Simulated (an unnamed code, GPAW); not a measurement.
**Equation of state of AuAg3 under PBEsol**

```xyz
4
Lattice="4.1111 0.0000 0.0000 0.0000 4.1111 0.0000 0.0000 0.0000 4.1111" Properties=species:S:1:pos:R:3 pbc="T T T"
Au    0.0000    0.0000    0.0000
Ag    2.0555    2.0555    0.0000
Ag    0.0000    2.0555    2.0555
Ag    2.0555    0.0000    2.0555
```

The cell comes from a database or a generator and needn't be the stable form of this composition.

The cell was scaled at fixed shape and fractions and run with GPAW, PAW data sets generated for this functional, cutoff 600 eV; PBEsol, k mesh 7 × 7 × 7 on the cell of 4 atoms, fermi-dirac occupations of 0.05 eV, no spin polarisation, no spin-orbit coupling. Energies are those that the program minimises, any entropy of the smearing included. For a metal such a mesh isn't converged to the digits shown.

```csv
V (Å³/atom),energy over the lowest row (meV/atom)
16.3283,4.76
16.6757,0.00
17.0231,1.38
17.3705,?
17.7179,19.32
18.0653,34.49
18.4127,53.01
```

Q: Fit the third-order Birch-Murnaghan form, give V0, B0 and B′, and predict the energy left open.

A: With y = (V0/V)^(2/3), E = E0 + (9 V0 B0/16) [(y - 1)³ B′ + (y - 1)² (6 - 4y)]. Least squares through the rows shown give V0 = 16.7644 Å³/atom, E0 = -0.20 meV, B0 = 131.6 GPa (1 eV/Å³ = 160.218 GPa) and B′ = 6.14, with a largest miss of 0.00 meV. At V = 17.3705 the form with these constants gives 8.07 meV; the run gave 8.06 meV an atom. Other set-ups at this level, from all their volumes (Å³/atom, GPa): unnamed code, all-electron LAPW, scalar-relativistic: V0 16.687, B0 132.3.

Wall times with 4 atoms in the input: PBEsol equation of state in the unnamed code, 2.1 min on 2 threads of Arm Neoverse V1. The hosts were shared with other jobs. The unnamed code was a development build.
